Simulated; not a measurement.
The system is P2W.

```
CELL_PARAMETERS angstrom
1.58245 -5.57995 0.00000
1.58245 5.57995 0.00000
0.00000 0.00000 4.97320
ATOMIC_POSITIONS crystal
W 0.09314 0.90686 0.50000
W 0.90686 0.09314 0.00000
P 0.29800 0.70200 0.30030
P 0.70200 0.29800 0.80030
P 0.42990 0.57010 0.61670
P 0.57010 0.42990 0.11670
```

Base run:

```yaml
Program: an electronic-structure code
Functional: PBEsol
Potentials_or_basis: built-in PAW
Cutoff: "420 eV (not typed: the program's choice for these potentials)"
k_mesh: 9 × 9 × 6
Occupations: fermi-dirac, width 0.05 eV
Spin: no spin polarisation
Hubbard_terms: W d U = 8 eV
```

Its results: band gap on the k mesh none (metal or under the smearing width); pressure 1.6 GPa; largest force 0.692 eV/Å.

Question: The run is repeated on the same cell with these changes: hubbard terms from W d U = 8 eV to W d U = 4 eV. What comes out?

Answer: Band gap on the k mesh none (metal or under the smearing width); pressure -1.9 GPa; largest force 0.369 eV/Å.

Caveats: U without spin polarisation on a metal has little footing; the PAW data sets come from PBE, with cores solved anew for the run's functional, which leaves a small shift of forces and pressure; the U is typed as a test and isn't derived for this compound; the density of states is complete only up to the lowest level of the last band computed.

Timing: of two timed runs behind this (inputs of 6 atoms), the shorter took 66 s of wall time and the longer 71 s, on 2 threads of Arm Neoverse V2. Launch command: `dft run input.yaml --threads 2 --pin off --max-ram 5632MiB --backend cpu --events-out ev --progress --plain --runs-dir out`. The hosts were shared with other jobs. The program was a development build.
